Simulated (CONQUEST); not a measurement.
**InP under changes of volume**

One of the cells (25.167 Å³/atom); the others are scaled copies at fixed shape and fractional positions:

```
In P
1.0
     4.14435    0.00000    0.00000
     0.00000    4.14435    0.00000
     0.00000    0.00000    5.86100
In P
2 2
Direct
  0.00000 0.00000 0.00000
  0.50000 0.50000 0.50000
  0.00000 0.50000 0.25000
  0.50000 0.00000 0.75000
```

* Program: CONQUEST 1.3
* Functional: PBE
* Potentials or basis: PseudoDojo NC PBE, SZ, grid of 40 × 40 × 60 points
* k mesh: 7 × 7 × 5
* Occupations: fermi-dirac, width 0.05 eV
* Spin: no spin polarisation

```csv
volume (Å³/atom),energy over the lowest point (meV/atom),pressure (GPa),gap on the mesh (eV)
23.657,152.07,13.7,1.47
24.160,112.59,11.6,1.31
24.663,?,?,?
25.167,51.67,7.8,1.02
25.670,29.62,6.2,0.88
26.173,12.78,4.7,0.74
26.677,0.00,3.5,0.61
```

Problem. What does the run at 24.663 Å³/atom give?

Solution. Energy over the lowest point 79.18 meV/atom; pressure 9.7 GPa; gap on the mesh 1.16 eV.

Worked out: A Birch-Murnaghan fit of order 3 (a polynomial in V^(-2/3)) to the other rows has no minimum within the range. It gives 79.23 meV/atom at 24.663 Å³/atom, against the run's 79.18, and -dE/dV = 9.6 GPa, against 9.7. A straight line through the other rows of the gap, of slope -7.15 eV per unit of ln V, gives 1.17 eV, against the run's 1.16.

Energies are extrapolated to zero smearing.

Caveats: the atomic basis is small; spin-orbit coupling is left out, which moves the levels of the heavy elements; an odd mesh through Γ misses points on the zone boundary, where band edges often lie; the basis of atomic orbitals isn't converged, which shifts pressures, moduli and gaps; the run breaks the cell's symmetry a little (some runs).

Timing: 7 timed runs behind this (PBE equation of state) took 11 to 13 s of wall time each (median 12 s), on one thread of AMD EPYC 9R45 (Zen 5). Launch command: `Conquest`. The hosts were shared with other jobs.
